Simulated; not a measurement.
Settings and field gradients in AgSbO3

Cell: a measured structure from the Crystallography Open Database (COD), taken as it stands.

```cif
data_AgSbO3
_symmetry_space_group_name_H-M 'Fd-3m:1'
_symmetry_Int_Tables_number 227
_cell_length_a 10.2442
_cell_length_b 10.2442
_cell_length_c 10.2442
_cell_angle_alpha 90.000
_cell_angle_beta 90.000
_cell_angle_gamma 90.000
loop_
_atom_site_label
_atom_site_type_symbol
_atom_site_symmetry_multiplicity
_atom_site_Wyckoff_symbol
_atom_site_fract_x
_atom_site_fract_y
_atom_site_fract_z
Ag Ag 16 d 0.1250 0.1250 0.6250
Sb Sb 16 c 0.6250 0.6250 0.1250
O O 48 f 0.9490 0.7500 0.2500
```

One atom of each set is listed; the run and its k-mesh use a cell of 20 atoms with edges of 7.24, 7.24, 7.24 Å.

Reference run. The numbers come from a DFT calculation (PBE, plane waves and PAW, scalar-relativistic, 420 eV cutoff, Γ-centred 4×4×4 k-points, Fermi–Dirac smearing 0.02 eV).

It gives V_zz (10²¹ V/m²) Ag 15.76 (η 0.00), O 9.61 (η 0.81), Sb -1.09 (η 0.00). Each of these runs changes the input as listed (caps on SCF iterations aside):

A. hamiltonian.dispersion: not typed → d4; hamiltonian.hubbard: not typed → {sites: [{species: Ag, l: d, u_eff: 2.0}], double_counting: fll}
B. scf.lower_state_search: not typed → standard; hamiltonian.xc: pbe → revpbe

Q: How does each run end, and how far do the gradients move?

A: 

```json
{"run": "A", "Ag V_zz (η)": "15.43 (0.00)", "O V_zz (η)": "9.63 (0.81)", "Sb V_zz (η)": "-0.98 (0.00)", "largest change of a gradient tensor, all atoms": "0.33", "note": "converged"}
{"run": "B", "Ag V_zz (η)": "15.98 (0.00)", "O V_zz (η)": "9.69 (0.80)", "Sb V_zz (η)": "-1.08 (0.00)", "largest change of a gradient tensor, all atoms": "0.22", "note": "converged; another functional"}
```

Run A moves them most, on Ag (V_zz from 15.76 to 15.43); against its own size the tensor moves most on Sb among sites above 0.3 (by 0.11, V_zz from -1.09 to -0.98).

In run A the shift comes from hamiltonian.hubbard: the other keys steer the path to self-consistency or leave the density as it is.

In run B the shift comes from hamiltonian.xc: the other keys steer the path to self-consistency or leave the density as it is.

On the reference run: At this cell the PBE pressure is 9 GPa, so with PBE the cell would grow if it were relaxed. The largest force is 0.5 eV/Å, so the atoms aren't at the calculated equilibrium and relaxing them would move these values. Without spin–orbit coupling (the program notes it for Ag and Sb) the gradients can shift by some per cent, and by up to a factor of two, as the program warns. With these PAW files V_zz is typically within 2 to 3 % of all-electron values, but misses above 10 % occur on Sb.

Timing: 3 timed runs behind this (inputs of 20 atoms) took 31 to 38 s of wall time each, on one thread of Arm Neoverse V1. Launch command: `dft run input.yaml --threads 1 --pin off --max-ram 3072MiB --backend cpu --events-out ev --progress --plain --runs-dir out`. The hosts were shared with other jobs. The program was a development build.
